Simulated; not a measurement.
RuCl3, relaxation

The input file (plane waves):

```yaml
crystal:
  lattice:
    - [6.179235, 0.0, 0.0]
    - [-3.089618, 5.351379, 0.0]
    - [0.0, 0.0, 5.703056]
  atoms:
    - { symbol: Cl, position: [0.31, 0.0, 0.25] }
    - { symbol: Cl, position: [0.31, 0.31, 0.75] }
    - { symbol: Cl, position: [0.0, 0.31, 0.25] }
    - { symbol: Cl, position: [0.69, 0.0, 0.75] }
    - { symbol: Cl, position: [0.69, 0.69, 0.25] }
    - { symbol: Cl, position: [0.0, 0.69, 0.75] }
    - { symbol: Ru, position: [0.0, 0.0, 0.0] }
    - { symbol: Ru, position: [0.0, 0.0, 0.5] }
  symmetry: { tolerance: 0.0003 }
kpoints:
  mp_grid: { grid: [6, 6, 6], shift: [0, 0, 0] }
magnetization:
  spin_polarized: false
scf:
  occupations: { method: fermi_dirac }
  lower_state_search: "off"
hamiltonian:
  pseudopotentials: { kind: paw }
  xc: pbe
basis:
  ecutwfc: 420
  fft_grid_basis: typed
relax:
  max_steps: 80
  cell: { p_target: 0.0 }
output:
  forces: true
  stress: true
  eigenvalues: true
  bader: true
  populations: true
  elf: true
  write_potential: true
  volumetric_format: npy
  dos:
    e_range: [-12, 8]
    de: 0.05
    projected: { site_lists: { Cl: [Cl], Ru: [Ru] } }
  write_density: true
checkpoint:
  read: saved_state
```

The command:

```bash
dft run input.yaml --threads 2 --pin off --max-ram 3584MiB --backend cpu --events-out ev --progress --plain --runs-dir out
```

Origin of the cell: a database entry, scaled a little.

The smearing width isn't typed, so it takes its default of 0.1 eV.

The saved state is a converged single point of the same cell.

Steps («new basis» is an SCF on plane waves selected anew at the same cell):

```tsv
step	ΔF (meV/atom)	max force component (eV/Å)	P (GPa)	volume (Å³)	SCF iterations	step was
1	0.0	0.510	-1.02	188.59	6	accepted
2	-16.7	0.222	0.82	210.74	8	accepted
3	-20.2	0.031	0.22	214.66	6	accepted
4	-20.9	0.004	0.09	220.83	7	accepted
5	-21.0	0.004	-0.02	223.25	7	accepted
6	-22.2	0.004	0.07	223.25	8	new basis
7	-22.6	0.015	0.12	228.89	8	accepted
8	-22.7	0.007	0.04	236.64	8	accepted
9	-22.7	0.004	0.02	239.39	8	accepted
10	-22.7	0.000	0.00	240.18	8	accepted
11	-22.9	0.000	-0.01	240.18	7	new basis
```

Step 1, with forces in eV/Å:

```xyz
8
Lattice="6.179 0.000 0.000 -3.090 5.351 0.000 0.000 0.000 5.703" Properties=species:S:1:pos:R:3:forces:R:3 pbc="T T T" step=1
Cl    1.916    0.000    1.426   -0.510    0.000    0.000
Cl    0.958    1.659    4.277   -0.255   -0.441    0.000
Cl   -0.958    1.659    1.426    0.255   -0.441    0.000
Cl    4.264    0.000    4.277    0.510    0.000    0.000
Cl    2.132    3.692    1.426    0.255    0.441    0.000
Cl   -2.132    3.692    4.277   -0.255    0.441    0.000
Ru    0.000    0.000    0.000    0.000    0.000    0.000
Ru    0.000    0.000    2.852    0.000    0.000    0.000
```

Step 2, with forces in eV/Å:

```xyz
8
Lattice="6.481 0.000 0.000 -3.241 5.613 0.000 0.000 0.000 5.792" Properties=species:S:1:pos:R:3:forces:R:3 pbc="T T T" step=2
Cl    1.857    0.000    1.448    0.222    0.000    0.000
Cl    0.928    1.608    4.344    0.111    0.192    0.000
Cl   -0.928    1.608    1.448   -0.111    0.192    0.000
Cl    4.625    0.000    4.344   -0.222    0.000    0.000
Cl    2.312    4.005    1.448   -0.111   -0.192    0.000
Cl   -2.312    4.005    4.344    0.111   -0.192    0.000
Ru    0.000    0.000    0.000    0.000    0.000    0.000
Ru    0.000    0.000    2.896    0.000    0.000    0.000
```

Step 3, with forces in eV/Å:

```xyz
8
Lattice="6.576 0.000 0.000 -3.288 5.695 0.000 0.000 0.000 5.731" Properties=species:S:1:pos:R:3:forces:R:3 pbc="T T T" step=3
Cl    1.879    0.000    1.433    0.031    0.000    0.000
Cl    0.939    1.627    4.299    0.016    0.027    0.000
Cl   -0.939    1.627    1.433   -0.016    0.027    0.000
Cl    4.697    0.000    4.299   -0.031    0.000    0.000
Cl    2.349    4.068    1.433   -0.016   -0.027    0.000
Cl   -2.349    4.068    4.299    0.016   -0.027    0.000
Ru    0.000    0.000    0.000    0.000    0.000    0.000
Ru    0.000    0.000    2.866    0.000    0.000    0.000
```

Step 7, with forces in eV/Å:

```xyz
8
Lattice="6.803 0.000 0.000 -3.402 5.892 0.000 0.000 0.000 5.711" Properties=species:S:1:pos:R:3:forces:R:3 pbc="T T T" step=7
Cl    1.884    0.000    1.428    0.015    0.000    0.000
Cl    0.942    1.632    4.283    0.008    0.013    0.000
Cl   -0.942    1.632    1.428   -0.008    0.013    0.000
Cl    4.919    0.000    4.283   -0.015    0.000    0.000
Cl    2.460    4.260    1.428   -0.008   -0.013    0.000
Cl   -2.460    4.260    4.283    0.008   -0.013    0.000
Ru    0.000    0.000    0.000    0.000    0.000    0.000
Ru    0.000    0.000    2.855    0.000    0.000    0.000
```

Step 11, with forces in eV/Å:

```xyz
8
Lattice="6.968 0.000 0.000 -3.484 6.035 0.000 0.000 0.000 5.712" Properties=species:S:1:pos:R:3:forces:R:3 pbc="T T T" step=11
Cl    1.885    0.000    1.428    0.000    0.000    0.000
Cl    0.943    1.633    4.284    0.000    0.000    0.000
Cl   -0.943    1.633    1.428    0.000    0.000    0.000
Cl    5.083    0.000    4.284    0.000    0.000    0.000
Cl    2.541    4.402    1.428    0.000    0.000    0.000
Cl   -2.541    4.402    4.284    0.000    0.000    0.000
Ru    0.000    0.000    0.000    0.000    0.000    0.000
Ru    0.000    0.000    2.856    0.000    0.000    0.000
```

```yaml
Free_energy_lowered_by: 22.9 meV/atom
Volume_change: 27.36 %
Final_pressure: -0.01 GPa
Relaxation_steps_listed: 11
```

Caveats: no dispersion correction, so spacings can come out too large where layers or molecules are weakly bound; no moments, though an odd count or open d shells may carry them; the relaxation held the start's symmetry, so the end may be a saddle point.

The run took 2.2 min on 2 threads of Intel(R) Xeon(R) Platinum 8375C CPU @ 2.90GHz (Ice Lake), on a shared host, peak memory 0.7 GiB, from a saved density.
